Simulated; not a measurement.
Wanted: the native input for a run.

```
Task                                : band structure
Functional                          : r2SCAN
Potentials or basis                 : built-in PAW
Cutoff                              : 500 eV (not typed: the program's choice for these potentials)
k mesh                              : 10 × 10 × 10
Occupations                         : fermi-dirac, width 0.05 eV
Spin                                : no spin polarisation
Path                                : [["G", "L", "B1"], ["B", "Z", "G", "X"], ["Q", "F", "P1", "Z"], ["L", "P"]]
Points for each segment of the path : 14
```

Ti2CN:

```
Ti N C
1.0
     1.51362    0.87389    4.95553
    -1.51362    0.87389    4.95553
     0.00000   -1.74778    4.95553
Ti N C
2 1 1
Cartesian
  0.0000 0.0000 3.7280
  0.0000 0.0000 11.1385
  0.0000 0.0000 7.4333
  0.0000 0.0000 0.0000
```

The cell comes from a database or a generator and needn't be the stable form of this composition.

One way to write it, as run:

input.yaml

```yaml
crystal:
  lattice:
    - [1.5136240179, 0.8738912342, 4.9555283065]
    - [-1.5136240179, 0.8738912342, 4.9555283065]
    - [0.0, -1.7477824684, 4.9555283065]
  atoms:
    - { symbol: Ti, position: [0.25076658, 0.25076658, 0.25076658] }
    - { symbol: Ti, position: [0.74923342, 0.74923342, 0.74923342] }
    - { symbol: "N", position: [0.5, 0.5, 0.5] }
    - { symbol: C, position: [0.0, 0.0, 0.0] }
hamiltonian:
  xc: r2scan
  pseudopotentials: { kind: paw }
kpoints:
  mp_grid: { grid: [10, 10, 10] }
  band_path:
    path:
      - [[0.0, 0.0, 0.0], [0.5, 0.0, 0.0], [0.5, 0.1873987805, -0.1873987805]]
      - [[0.8126012195, 0.5, 0.1873987805], [0.5, 0.5, 0.5], [0.0, 0.0, 0.0], [0.3436993902, 0.0, -0.3436993902]]
      - [[0.6563006098, 0.3436993902, 0.0], [0.5, 0.5, 0.0], [0.6563006098, 0.6563006098, 0.1873987805], [0.5, 0.5, 0.5]]
      - [[0.5, 0.0, 0.0], [0.8126012195, 0.3436993902, 0.3436993902]]
    npoints: 14
scf:
  occupations: { method: fermi_dirac, width: 0.05 }
  n_extra_bands: 10
output:
  forces: true
  stress: true
  eigenvalues: true
  fatbands: false
```

Potentials or basis: built-in PAW.

Launch:

```bash
$ dft run input.yaml --threads 2 --pin off --max-ram 5632MiB --backend cpu --events-out ev --progress --plain --runs-dir out
```

It gave:

| Property | Result |
| --- | --- |
| Pressure | -1.0 GPa |
| Largest force | 0.003 eV/Å |
| Band gap on the k mesh | none (metal or under the smearing width) |

Caveat: the PAW data sets come from PBE, with cores solved anew for the run's functional, which leaves a small shift of forces and pressure.

It took 11 s on 2 threads of Arm Neoverse V1 (shared host), peak memory 0.51 GiB.
